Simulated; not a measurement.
NbN, DFT, LDA, all-electron PAW with datasets made for the crystal, scalar-relativistic, run on 1 thread of Intel(R) Xeon(R) Platinum 8259CL CPU @ 2.50GHz (Skylake/Cascade Lake) on a shared host.

The geometry is COD entry 1539168, unchecked; take it as a test cell. The listed cell was then made from it by scaling, straining or moving an atom.

Command: `dft run input.yaml --threads 1 --pin off --max-ram 4096MiB --backend cpu --events-out ev --progress --plain --runs-dir out`

```yaml
crystal:
  lattice:
    - [3.0251924039, 0.0, 0.0]
    - [-1.512596202, 2.6198934731, 0.0]
    - [0.0, 0.0, 5.6466158106]
  atoms:
    - { symbol: Nb, position: [0.3333333333, 0.6666666667, 0.25] }
    - { symbol: Nb, position: [0.6666666667, 0.3333333333, 0.75] }
    - { symbol: "N", position: [0.0, 0.0, 0.0] }
    - { symbol: "N", position: [0.0, 0.0, 0.5] }
kpoints:
  mp_grid: { grid: [13, 13, 6] }
scf:
  occupations: { method: fermi_dirac, width: 0.03 }
hamiltonian:
  xc: lda
  pseudopotentials: { kind: all_electron, datasets: crystal }
output:
  forces: true
  stress: true
  eigenvalues: true
  efg: { contact_densities: true }
```

(1) How large is the problem that the program sets up?

(2) Estimate the wall time and the peak memory.

(3) And the same cell and mesh by PAW (frozen-core files), asked for forces, stress, eigenvalues, efg, on the same hardware?

Results:

(1) 84 irreducible k-points, 659 plane waves at Γ, 29 bands.

(2) 31 s of wall time for 9 SCF iterations, with a peak of 0.76 GiB. Times on shared machines scatter by tens of per cent.

(3) 6.3 s, peak memory 0.45 GiB.
